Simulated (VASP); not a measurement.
# AlPt (P1) in VASP: a series of runs, part 2 of 2

VASP 6.6.1. The steps go on from the part before.

## (3) Single point, PBEsol (all atoms moved at random, sigma 0.15 Å a component; relaxed back)

Input file INCAR:

```
ALGO = Fast
EDIFF = 1E-6
ENCUT = 520
GGA = PS
ISIF = 2
ISMEAR = 0
LASPH = True
LCHARG = False
LREAL = False
LWAVE = False
NBANDS = 14
NELM = 100
PREC = Accurate
SIGMA = 0.15
```

Input file KPOINTS:

```
k-points
0
Gamma
  12 12 12
```

Input file POSCAR:

```
AlPt
1.0
    3.0623101430      0.0000023728      0.0000021184
    0.0000023728      3.0594391691      0.0000408004
    0.0000021184      0.0000408004      3.0599310528
Al Pt
1 1
Direct
    0.0000001012      0.0000015934      0.0000014291
    0.4999998988      0.4999984066      0.4999985709
```

Potentials or basis: VASP PAW PBE potentials, release 64 (Al, Pt).

Launch:

```
> cat potpaw_PBE.64/Al/POTCAR potpaw_PBE.64/Pt/POTCAR > POTCAR
> mpirun -np 1 vasp_std > vasp.out
```

OUTCAR:

```text
EDIFF = 1E-6
   ENCUT = 520
   GGA = PS
   ISIF = 2
   ISMEAR = 0
   LASPH = True
   LREAL = False
   NELM = 100
   PREC = Accurate

 ion  position               nearest neighbor table
   1  0.000  0.000  0.000-   2 2.65   2 2.65   2 2.65   2 2.65   2 2.65   2 2.65   2 2.65   2 2.65

   2  0.500  0.500  0.500-   1 2.65   1 2.65   1 2.65   1 2.65   1 2.65   1 2.65   1 2.65   1 2.65

  LATTYP: Found a simple monoclinic cell.
 ALAT       =     3.0594391694
 B/A-ratio  =     1.0009383987
 C/A-ratio  =     1.0001607758
 COS(beta)  =    -0.0000266697

  Lattice vectors:

 A1 = (   0.0000023728,   3.0594391691,   0.0000408004)
 A2 = (   3.0623101430,   0.0000023728,   0.0000021184)
 A3 = (  -0.0000021184,  -0.0000408004,  -3.0599310528)

Analysis of symmetry for initial positions (statically):
=====================================================================
 Subroutine PRICEL returns:
 Original cell was already a primitive cell.

 Routine SETGRP: Setting up the symmetry group for a
 simple monoclinic supercell.

 Subroutine GETGRP returns: Found  4 space group operations
 (whereof  4 operations were pure point group operations)
 out of a pool of  4 trial point group operations.

The static configuration has the point symmetry C_2h.

Analysis of symmetry for dynamics (positions and initial velocities):
=====================================================================
 Subroutine PRICEL returns:
 Original cell was already a primitive cell.

 Routine SETGRP: Setting up the symmetry group for a
 simple monoclinic supercell.

 Subroutine GETGRP returns: Found  4 space group operations
 (whereof  4 operations were pure point group operations)
 out of a pool of  4 trial point group operations.

The dynamic configuration has the point symmetry C_2h.

 Subroutine INISYM returns: Found  4 space group operations
 (whereof  4 operations are pure point group operations),
 and found     1 'primitive' translations

[... 125 lines left out ...]
 non-spin polarized calculation
 RMM-DIIS sequential band-by-band and
 Gauss-broadening in eV      SIGMA  =   0.15
  energy-cutoff  :      520.00
  volume of cell :       28.67
 maximum number of plane-waves:       804
 NGX is ok and might be reduce to    24
   NGX = 11   NGY = 11   NGZ = 11

 number of electron      12.9999996 magnetization

 Free energy of the ion-electron system (eV)
  ---------------------------------------------------
  ext. energy  EPLUGINS =         0.00000000
  ---------------------------------------------------
  free energy    TOTEN  =       -12.94065640 eV

  energy without entropy =      -12.93395870  energy(sigma->0) =      -12.93730755

 E-fermi :  11.1254     XC(G=0): -12.3490

 val. band max:       11.0382339756   @ k =   0.1667   0.4167   0.3333
 cond. band min:      11.1411071321   @ k =   0.3333  -0.0000   0.3333
 fundamental gap:      0.1028731564
 Fermi energy:        11.1253711748

 k-point     1 :       0.0000    0.0000    0.0000
  band No.  band energies     occupation
      1      -0.7391      2.00000
      2       5.2878      2.00000
      3       5.2891      2.00000
      4       8.4038      2.00000
      5       8.4047      2.00000
      6       8.4089      2.00000
      7      14.9921      0.00000
      8      15.0155      0.00000
      9      15.0204      0.00000
     10      20.2562      0.00000
     11      20.2585      0.00000
     12      21.0936      0.00000
     13      28.9331      0.00000
     14      28.9491      0.00000
[... 377 lines left out ...]
      1       0.8712      2.00000
      2       5.5099      2.00000
      3       5.8514      2.00000
      4       7.0935      2.00000
      5       7.6257      2.00000
      6       8.1046      2.00000
      7      12.1166      0.00000
      8      14.3283      0.00000
      9      17.6461      0.00000
     10      18.9349      0.00000
     11      23.2895      0.00000
     12      23.4124      0.00000
     13      24.9457      0.00000
     14      26.2786      0.00000

 [... further k-points ...]

------------------------ aborting loop because EDIFF is reached ----------------------------------------

  FORCE on cell =-STRESS in cart. coord.  units (eV):
  Direction    XX          YY          ZZ          XY          YZ          ZX
  --------------------------------------------------------------------------------------
  -------------------------------------------------------------------------------------
  Total       -0.0039107     -0.0017520     -0.0021277     -0.0000000     -0.0004233     -0.0000000
  in kB       -0.2185552     -0.0979131     -0.1189090     -0.0000003     -0.0236564     -0.0000003
  external PRESSURE =      -0.1451258 kB  Pullay stress =       0.0000000 kB

 VOLUME and BASIS-vectors are now :
 -----------------------------------------------------------------------------
  energy-cutoff  :      520.00
  volume of cell :       28.67
      direct lattice vectors                 reciprocal lattice vectors
     3.062310143  0.000002373  0.000002118     0.326550856 -0.000000253 -0.000000226
     0.000002373  3.059439169  0.000040800    -0.000000253  0.326857291 -0.000004358
     0.000002118  0.000040800  3.059931053    -0.000000226 -0.000004358  0.326804749

 POSITION                                       TOTAL-FORCE (eV/Angst)
 -----------------------------------------------------------------------------------
      0.00000      0.00000      0.00000        -0.000000      0.000000      0.000000
      1.53116      1.52974      1.52998         0.000000     -0.000000     -0.000000
 -----------------------------------------------------------------------------------
    total drift:                                0.000115      0.001799      0.001615

  FREE ENERGIE OF THE ION-ELECTRON SYSTEM (eV)
  ---------------------------------------------------
  free  energy   TOTEN  =       -12.9406563954 eV

  energy  without entropy=      -12.9339587031  energy(sigma->0) =      -12.93730755
```

OSZICAR:

```text
N       E                     dE             d eps       ncg     rms          rms(c)
DAV:   1     0.438206340206E+02    0.43821E+02   -0.55919E+03 14848   0.773E+02
DAV:   2    -0.123695986023E+02   -0.56190E+02   -0.51492E+02 17948   0.167E+02
DAV:   3    -0.135238350138E+02   -0.11542E+01   -0.11499E+01 18050   0.222E+01
DAV:   4    -0.135300403037E+02   -0.62053E-02   -0.62049E-02 17684   0.201E+00
DAV:   5    -0.135301113050E+02   -0.71001E-04   -0.71003E-04 18524   0.213E-01    0.113E+01
RMM:   6    -0.130145813436E+02    0.51553E+00   -0.10390E+00 14536   0.681E+00    0.429E+00
RMM:   7    -0.129614902937E+02    0.53091E-01   -0.30928E-02 14763   0.130E+00    0.248E+00
RMM:   8    -0.129406794218E+02    0.20811E-01   -0.15344E-02 14951   0.867E-01    0.238E-01
RMM:   9    -0.129406660483E+02    0.13373E-04   -0.13617E-03 15825   0.274E-01    0.131E-01
RMM:  10    -0.129406578923E+02    0.81561E-05   -0.12158E-04 16230   0.867E-02    0.321E-02
RMM:  11    -0.129406556894E+02    0.22029E-05   -0.22303E-05 16306   0.326E-02    0.180E-02
RMM:  12    -0.129406563954E+02   -0.70596E-06   -0.39946E-06 14803   0.127E-02
   1 F= -.12940656E+02 E0= -.12937308E+02  d E =-.669769E-02
```

It took 39 s on 1 thread of Intel Xeon 6975P-C (Granite Rapids), shared host; peak memory 0.32 GiB.

What came out:

| Property | Result |
| --- | --- |
| Free energy | -12.9407 eV |
| Pressure | 0.0 GPa |
| Band gap on the k mesh | none (metal or under the smearing width) |

Levels at points of the mesh, in eV from the Fermi level:
```csv
k point,band 3,band 4,band 5,band 6,band 7,band 8,band 9,band 10,band 11,band 12
"(0.00, 0.00, 0.00)",-5.84,-2.72,-2.72,-2.72,3.87,3.89,3.90,9.13,9.13,9.97
"(0.50, 0.00, 0.00)",-5.22,-4.20,-4.20,-2.51,-0.93,6.05,8.62,8.63,10.44,10.44
"(0.00, 0.50, 0.00)",-5.22,-4.21,-4.21,-2.51,-0.92,6.05,8.60,8.63,10.43,10.44
"(0.50, 0.50, 0.00)",-3.85,-3.85,-3.25,-3.25,-1.44,1.00,3.59,8.58,12.23,12.23
"(0.00, 0.00, 0.50)",-5.22,-4.21,-4.20,-2.51,-0.92,6.05,8.60,8.63,10.43,10.44
"(0.50, 0.00, 0.50)",-3.85,-3.85,-3.25,-3.25,-1.44,1.00,3.59,8.58,12.24,12.24
"(0.00, 0.50, 0.50)",-3.86,-3.85,-3.25,-3.24,-1.43,1.01,3.59,8.56,12.22,12.22
"(0.50, 0.50, 0.50)",-6.67,-1.36,-1.35,0.72,1.71,1.71,1.71,4.95,6.18,6.18
```

Caveat: the PAW data sets were made with another functional, which shifts forces and pressure a little. Spin-orbit coupling is left out, which matters for the levels of Pt.
